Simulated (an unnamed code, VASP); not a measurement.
**Two plane-wave programs on TlCl**

```
Tl Cl
1.0
     3.83400    0.00000   -0.19170
     0.00000    3.83400    0.00000
    -0.19170    0.00000    3.83400
Tl Cl
1 1
Direct
  0.00000 0.00000 0.00000
  0.50000 0.50000 0.50000
```

Change from the starting cell: strain -0.1000 x Voigt [0, 0, 0, 0, 1, 0], atoms carried along.

Alike in both runs: task single point; functional LDA; k mesh 8 × 8 × 8; occupations gaussian, width 0.05 eV; no spin polarisation.

|  | VASP | unnamed code |
| --- | --- | --- |
| version | VASP 6.6.1 | unnamed code |
| potentials or method | VASP PAW LDA potentials, release 64 (Tl_d, Cl) | scalar-relativistic, plane waves, PAW |
| plane-wave cutoff (eV) | 520 | 420 |
| valence electrons in the cell | 20 | 20 |

The unnamed code gave:

* gap on the k mesh at the Fermi level (eV): 1.77
* least direct gap on the mesh (eV): 1.77
* pressure (GPa): -2.8
* largest component of the traceless stress (GPa): 0.57

**Question.** Estimate VASP's values.

**Answer.** gap on the k mesh at the Fermi level (eV): 1.75; least direct gap on the mesh (eV): 1.75; pressure (GPa): -2.8; largest component of the traceless stress (GPa): 0.58.

Caveats: spin-orbit coupling is left out, which as a rule narrows the gap of such compounds by several tenths of an eV. A k mesh can miss the band edges.

Time and hardware:

|  | VASP | unnamed code |
| --- | --- | --- |
| wall time | not given | 3 s |
| run on | 1 core | 1 thread |
| processor | Intel Xeon Platinum 8488C (Sapphire Rapids) | not recorded |
| launch command | `mpirun -np 1 vasp_std > vasp.out` | `dft run input.yaml --threads 1 --pin off --max-ram 1228MiB --backend cpu --events-out ev --progress --plain --runs-dir out` |

Each time is that of a single run on a host shared with other jobs, which can slow it. A time includes anything else that the run computed. The unnamed code was a development build. These times show the scale of the cost.
